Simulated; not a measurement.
The system is SiRu.

```
Ru Si
1.0
     2.91612    0.00000    0.00000
     0.00000    2.91612    0.00000
     0.00000    0.00000    2.91612
Ru Si
1 1
Cartesian
  0.0000 0.0000 0.0000
  1.4581 1.4581 1.4581
```

The cell comes from a database or a generator and needn't be the stable form of this composition.

Program: an electronic-structure code. Alike in all runs: no spin polarisation; cell as given; k mesh 9 × 9 × 9; cutoff (eV) 250; smearing fermi-dirac 0.05 eV; basis error allowed 0.001 eV/atom.

Question: Order these runs on this cell by their pressure, lowest first.
A. level LDA; potentials or basis all-electron LAPW, scalar-relativistic
B. level PBEsol; potentials or basis all-electron LAPW, non-relativistic
C. level PBEsol+U; potentials or basis all-electron LAPW, scalar-relativistic; U Ru d U = 2 eV

Answer: A (-6.1 GPa), C (-3.2 GPa), B (3.1 GPa).

Caveats: U is the effective U less J, on atomic orbitals that reach past the spheres (some runs); U without spin polarisation on a metal has little footing (some runs); the U is typed as a test and isn't derived for this compound (some runs); relativity is left out, which matters for the heavier elements (some runs).

Not every run made on this cell is shown here.

Timing: 3 timed runs behind this (inputs of 2 atoms) needed 3.7 to 8.9 s of wall time each, on one thread of various Arm Neoverse and Intel Xeon processors. For example: PBEsol band structure, 3.7 s; LDA band structure, 7.6 s. This isn't a like-for-like benchmark. The hosts were shared with other jobs. The program was a development build.
